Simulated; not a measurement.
Runs of the program on BiTeBr. The structure is trigonal, space group P3m1 (No. 156). Conventional cell: a = 4.310 Å, b = 4.310 Å, c = 6.808 Å, α = 90.00°, β = 90.00°, γ = 120.00°. Bi (site symmetry 3m) is surrounded by 3 Te at 3.03 Å and 3 Br at 3.11 Å. Te (site symmetry 3m) has 3 Bi at 3.03 Å as nearest neighbours. Br (site symmetry 3m) is surrounded by 3 Bi at 3.11 Å. The cell is a database's computed one.

```tsv
level	gap on the mesh (eV)	pressure (GPa)	largest force (eV/Å)
LDA	(b)	-2.2	(c)
PBE	1.29	1.0	0.11
PBEsol	1.22	-1.1	0.11
r2SCAN	1.57	(a)	0.05
```

Alike in all rows: task band structure; potentials or basis all-electron LAPW, scalar-relativistic; no spin polarisation; cell as given; k mesh 7 × 7 × 4; cutoff (eV) 194; smearing fermi-dirac 0.05 eV; basis error allowed 0.002 eV/atom.

**Question.** Fill in the values left out.

**Answer.** (a) 0.1; (b) 1.15; (c) 0.18.

Caveats: spin-orbit coupling is left out, which as a rule narrows the gap of such compounds by several tenths of an eV; this functional lacks dispersion, which binds the layers, so the pressure and a relaxed spacing across them are unreliable (some runs).

A k mesh can miss the band edges, and the runs leave out spin-orbit coupling on Bi, Br, Te.

Wall times with 3 atoms in the input: LDA band structure, 23 s; PBEsol band structure, 23 s; PBE band structure, 23 s; r2SCAN band structure, 28 s. They ran on 2 threads of Intel Xeon Platinum 8375C (Ice Lake). This isn't a like-for-like benchmark. The hosts were shared with other jobs. The program was a development build.
